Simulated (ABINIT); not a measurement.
Runs of ABINIT 10.8.3 (patched build) on SiC (Moissanite 3C). The structure is cubic, space group F-43m (No. 216). The conventional cell has a = 4.358 Å, b = 4.358 Å, c = 4.358 Å, α = 90.00°, β = 90.00°, γ = 90.00°. Around Si (site symmetry -43m) lie 4 C at 1.89 Å. C (site symmetry -43m) has 4 Si at 1.89 Å as nearest neighbours. 

| task | level | potentials or basis | k mesh | cutoff (eV) | fine-grid cutoff | most SCF steps | thinning of the exchange mesh (fockdownsampling) | mesh quality | gap on the mesh (eV) | pressure (GPa) | V0 of scaled cells (Å³/atom) | B0 (GPa) |
| --- | --- | --- | --- | --- | --- | --- | --- | --- | --- | --- | --- | --- |
| equation of state | LDA | PseudoDojo NC SR LDA v0.4.1 standard | 10 × 10 × 10 | 1116 | - | - | - | not flagged | - | - | 10.12 | 228 |
| equation of state | BLYP | JTH PAW PBE v2.0 | 10 × 10 × 10 | 544 | 1088.46 eV | - | - | not flagged | - | - | 10.74 | 199 |
| band structure | PBEsol | PseudoDojo NC SR PBEsol v0.4 stringent | 10 × 10 × 10 | 1116 | - | - | - | not flagged | (b) | -0.1 | - | - |
| equation of state | PBE | PseudoDojo NC SR PBE v0.5 stringent | 10 × 10 × 10 | 1116 | - | - | - | not flagged | - | - | (a) | 212 |
| single point | LDA | JTH PAW LDA v2.0 | 4 × 4 × 4 | 544 | 1088.46 eV | - | - | coarse | 1.26 | -4.3 | - | - |
| band structure | rSCAN | JTH PAW PBE v2.0 | 10 × 10 × 10 | 653 | 1251.72 eV | - | - | not flagged | 1.70 | - | - | - |
| single point | HSE03(Libxc) | SPMS NC PBE v1.0 | 8 × 8 × 8 | 816 | - | 60 | 2 × 2 × 2 | not flagged | 2.41 | - | - | - |
| single point | PBEsol | JTH PAW PBE v2.0 | 4 × 4 × 4 | 544 | 1088.46 eV | - | - | coarse | 1.19 | -0.2 | - | - |

Alike in all rows: no spin polarisation; cell as given; smearing fermi-dirac 0.05 eV.

Question: Fill in the values left out.

Answer: (a) 10.50; (b) 1.24.

Caveats: some runs use coarse meshes; pressures at fixed basis lie under the slope of the energies (some runs); the PAW data sets were made with another functional, which shifts forces and pressure a little (some runs); Libxc's HSE differs a little from that of other programs (some runs); the potentials were made for another functional, which shifts forces and pressure (some runs).

A k mesh can miss the band edges.

Not every run made on this cell is shown here.

Timing: 8 timed runs behind this (inputs of 2 atoms) took 1.9 s to 8.8 min of wall time each (median 82 s), on 1 to 4 threads or MPI ranks of Arm Neoverse V1 or Arm Neoverse V2. Among them: LDA single point, 1.9 s on one thread; PBEsol single point, 7 s on one thread; PBEsol band structure, 57 s on one thread; PBE equation of state, 1.8 min on one thread; rSCAN band structure, 3 min on one thread; HSE03 single point, 8.8 min on 4 MPI ranks. Launch command of the longest: `mpirun --bind-to none -np 4 abinit run.abi > log 2>&1`. This isn't a like-for-like benchmark. The hosts were shared, so the times are rough.
